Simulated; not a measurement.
Runs of the program on NiSb (Breithauptite). Symmetry: P6_3/mmc, No. 194, hexagonal system. Conventional cell: a = 3.928 Å, b = 3.928 Å, c = 5.120 Å, α = 90.00°, β = 90.00°, γ = 120.00°. Sb (site symmetry -6m2) is surrounded by 6 Ni at 2.60 Å. Ni (site symmetry -3m) has 2 Ni at 2.56 Å and 6 Sb at 2.60 Å as nearest neighbours.

```csv
task,level,cutoff (eV),basis error allowed,pressure (GPa),moment (μB)
band structure,PBE,269,0.002 eV/atom,3.7,0.00
band structure,r2SCAN,269,0.002 eV/atom,0.1,0.00
band structure,PBEsol,269,0.002 eV/atom,-2.0,0.00
single point,PBE,291,0.001 eV/atom,3.7,0.00
band structure,LDA,270,0.002 eV/atom,(a),0.00
```

Alike in all rows: potentials or basis all-electron LAPW, scalar-relativistic; spin collinear, ferromagnetic start; cell as given; k mesh 8 × 8 × 5; smearing fermi-dirac 0.05 eV.

Question: Fill in the values left out.

Answer: (a) -5.5.

Not every run made on this cell is shown here.

Run times: 5 timed runs behind this (inputs of 4 atoms) took 13 to 46 s of wall time each (median 31 s), on 4 threads of Arm Neoverse V1 or Intel Xeon 6975P-C (Granite Rapids). The hosts were shared with other jobs. The program was a development build.
